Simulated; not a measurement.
The system is LaAg.

```
La Ag
1.0
     3.76000    0.00000    0.00000
     0.00000    3.76000    0.00000
     0.00000    0.00000    3.76000
La Ag
1 1
Direct
  0.50000 0.50000 0.50000
  0.00000 0.00000 0.00000
```

Base run:

* Program: an electronic-structure code
* Functional: LDA
* Potentials or basis: all-electron LAPW, scalar-relativistic
* Cutoff: 167 eV (chosen from the basis error)
* Basis error allowed: 0.001 eV/atom
* k mesh: 7 × 7 × 7
* Occupations: fermi-dirac, width 0.05 eV
* Spin: no spin polarisation

Its results: pressure -2.5 GPa.

**Question.** The run is repeated on the same cell with these changes: functional from LDA to r2SCAN. What comes out?

**Answer.** Pressure 2.6 GPa.

Of two timed runs behind this (inputs of 2 atoms), the shorter took 5.7 s of wall time and the longer 6.4 s, on 2 threads of Arm Neoverse V2. The hosts were shared, so the times are rough. The program was a development build.
